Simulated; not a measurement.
**Ca3V2O8: do the settings matter for the field gradients?**

This input was run with an electronic-structure code:

```yaml
crystal:
  lattice:
    - [4.794678363, -2.76078685, 0.0]
    - [4.794678363, 2.76078685, 0.0]
    - [-3.1380884778, 0.0, 6.3034747634]
  atoms:
    - { symbol: Ca, position: [0.80634027, 0.80634027, 0.41087087] }
    - { symbol: Ca, position: [0.19365973, 0.19365973, 0.58912913] }
    - { symbol: Ca, position: [0.0, 0.0, 0.0] }
    - { symbol: V, position: [0.59677298, 0.59677298, 0.78798389] }
    - { symbol: V, position: [0.40322702, 0.40322702, 0.21201611] }
    - { symbol: O, position: [0.22774003, 0.73899388, 0.69782311] }
    - { symbol: O, position: [0.68425503, 0.68425503, 0.05640231] }
    - { symbol: O, position: [0.26345432, 0.26345432, 0.30282275] }
    - { symbol: O, position: [0.73899388, 0.22774003, 0.69782311] }
    - { symbol: O, position: [0.77225997, 0.26100612, 0.30217689] }
    - { symbol: O, position: [0.26100612, 0.77225997, 0.30217689] }
    - { symbol: O, position: [0.31574497, 0.31574497, 0.94359769] }
    - { symbol: O, position: [0.73654568, 0.73654568, 0.69717725] }
kpoints:
  mp_grid: { grid: [5, 5, 4] }
scf:
  occupations: { method: fermi_dirac, width: 0.02 }
  lower_state_search: "off"
hamiltonian:
  xc: pbe
  pseudopotentials: { kind: paw, frozen_core: stored }
  hubbard: { sites: [{ species: V, l: d, u_eff: 6.0 }], double_counting: fll }
output:
  forces: true
  stress: true
  populations: true
  efg: { quadrupole_moments_barn: { Ca: -0.0408, V: -0.052, O: -0.02558 } }
```

```sh
dft run input.yaml --threads 1 --pin off --max-ram 3072MiB --backend cpu --events-out ev --progress --plain --runs-dir out
```

It converged. Of its output the block on the nuclei alone is shown, without the SCF iterations, energies, forces and stress (one atom of each set):

```
--- PAW observables at the nuclei: V_zz in 10²¹ V/m², potentials from the cell's mean, atoms counted from 1 ---
  atom   1  Ca V_zz =    -6.139548   η = 0.0183   by run symmetry: allowed   C_q = +6.0569 MHz
            electrostatic potential = -2215.326193 V   contact ρ = none
  atom   3  Ca V_zz =    -5.252507   η = 0.0173   by run symmetry: allowed   C_q = +5.1818 MHz
            electrostatic potential = -2215.158808 V   contact ρ = none
  atom   4  V  V_zz =    -0.554809   η = 0.9083   by run symmetry: allowed   C_q = +0.6976 MHz
            electrostatic potential = -2687.606711 V   contact ρ = none
  atom   6  O  V_zz =    +2.040976   η = 0.9452   by run symmetry: allowed   C_q = -1.2624 MHz
            electrostatic potential = -623.225092 V   contact ρ = none
  atom   7  O  V_zz =    +1.811200   η = 0.0167   by run symmetry: allowed   C_q = -1.1203 MHz
            electrostatic potential = -623.317340 V   contact ρ = none
  atom   8  O  V_zz =    +2.029878   η = 0.9423   by run symmetry: allowed   C_q = -1.2555 MHz
            electrostatic potential = -623.209748 V   contact ρ = none
```

Task: Can these gradients be trusted, and how do they compare with a run on standard settings?

Result: Yes, as results of these settings. Against the standard input the change is `hamiltonian.hubbard`: not typed → {sites: [{species: V, l: d, u_eff: 6.0}], double_counting: fll}; `scf.lower_state_search`: not typed → off. A site carries the number of its first atom; V_zz in 10²¹ V/m².

```csv
site,V_zz standard,η standard,V_zz here,η here
Ca1,-6.14,0.02,-6.14,0.02
Ca3,-5.14,0.02,-5.25,0.02
V,0.44,0.89,-0.55,0.91
O6,-1.80,0.43,2.04,0.95
O7,1.09,0.05,1.81,0.02
O8,-1.79,0.45,2.03,0.94
```

The largest change of V_zz along a kept axis is on O7, from 1.09 to 1.81. In per cent, |V_zz| changes by 0 to +2 on Ca, +66 on O (all sites that start above 0.5, bar those whose gradient vanishes or changes sign or whose main axis turns by over 40°). On O6, O8, V the largest principal value lies along another axis in the second run, so the two V_zz can't be compared directly. SCF iterations: 6 and 11.

Run times: of two timed runs behind this (inputs of 13 atoms), the shorter took 8.2 s of wall time and the longer 13 s, on one thread of AMD EPYC 9R45 (Zen 5). The hosts were shared with other jobs. The program was a development build.
